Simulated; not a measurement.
HCl on a (110) slab of AlAs (F-43m (No. 216)), 4 planes, outer planes AlAs (top) and AlAs (bottom), 1 a cell of 45.4 Å², relaxed and still whole (its atoms last):

```yaml
crystal:
  lattice:
    - [8.01039, 0.00000, 0.00000]
    - [0.00000, 5.66420, 0.00000]
    - [0.00000, 0.00000, 25.29059]
  atoms:
    - { symbol: Al, position: [0.25000, 0.50000, 0.31632] }
    - { symbol: Al, position: [0.75000, 0.50000, 0.31632] }
    - { symbol: As, position: [0.50000, 0.25000, 0.31632] }
    - { symbol: As, position: [0.00000, 0.25000, 0.31632] }
    - { symbol: Al, position: [0.50000, 0.00000, 0.39551] }
    - { symbol: Al, position: [0.00000, 0.00000, 0.39551] }
    - { symbol: As, position: [0.75000, 0.75000, 0.39551] }
    - { symbol: As, position: [0.25000, 0.75000, 0.39551] }
    - { symbol: Al, position: [0.75000, 0.50956, 0.47941] }
    - { symbol: Al, position: [0.25000, 0.49546, 0.47625] }
    - { symbol: As, position: [0.99748, 0.25355, 0.47540] }
    - { symbol: As, position: [0.50252, 0.25355, 0.47540] }
    - { symbol: Al, position: [0.99636, 0.93654, 0.53896] }
    - { symbol: Al, position: [0.50364, 0.93654, 0.53896] }
    - { symbol: As, position: [0.25000, 0.72286, 0.55778] }
    - { symbol: As, position: [0.75000, 0.71819, 0.56560] }
    - { symbol: Cl, position: [0.25000, 0.22957, 0.63900] }
    - { symbol: H, position: [0.25000, 0.43171, 0.60980] }
```

Computed with DFT PBE+D3(BJ), scalar-relativistic, plane waves, PAW. Cutoff 420 eV; k points 2×3×1 on the computed 18-atom cell (Γ-centred); Gaussian smearing, width 0.05 eV; no spin polarisation. A dipole correction removes the field between periodic images along c.

It binds with 0.41 eV a molecule against the clean slab and the free molecule (no zero-point or thermal terms); its shortest contact is H–As 2.11 Å. Take first-order desorption with no barrier to adsorption, no reaction on the face and an assumed prefactor of 10^13 s⁻¹.

**Question.** How long does a molecule stay at 300 K?

**Answer.** τ = ν⁻¹·exp(E/k_BT) with k_BT = 0.0259 eV: E/k_BT = 15.9, so τ ≈ 8×10^-7 s. At about one hit a site a second (10⁻⁶ mbar) the coverage is near τ × 1 s⁻¹, so a layer needs roughly 1×10^0 mbar.

**Question.** Where does its peak lie in a desorption experiment heated at 1 K/s?

**Answer.** The peak obeys E/(k_B·T_p²) = (ν/β)·exp(−E/k_BT_p). Solving gives T_p ≈ 151 K (E/k_BT_p = 31.5). An error of 0.1 eV in E moves it by about 37 K, and larger molecules have larger prefactors, which lowers it.

**Question.** Another start (flat) ends as Cl + H with E_ads = -1.74 eV (negative is bound). What does this add?

**Answer.** The reacted state lies 1.34 eV below the whole molecule, and a relaxation reached it with no barrier from that start. The whole molecule may then be a precursor, and τ and T_p above hold only if it doesn't react first.

The clean reference is an ideal cut relaxed in this small cell. Real faces with dangling bonds reconstruct or are passivated, and a lower clean face would weaken the binding, shorten τ and lower T_p.

Wall times, where recorded: PBE+D3(BJ) cell relaxation (2 atoms), 1.8 s on 4 threads; PBE+D3(BJ) single point (3 runs, 2 to 18 atoms), 1.9 to 14 s each on 4 threads; PBE+D3(BJ) relaxation (5 runs, 2 to 18 atoms), 32 s to 7.2 min each on 1 to 4 threads. They ran on Arm Neoverse V1 or Arm Neoverse V2 (where recorded). Launch command of the longest: `dft run input.yaml --threads 4 --pin off --max-ram 10240MiB --backend cpu --events-out ev --progress --plain --runs-dir out`. This isn't a like-for-like benchmark. Some hosts were shared, so the times are rough. The program was a development build.
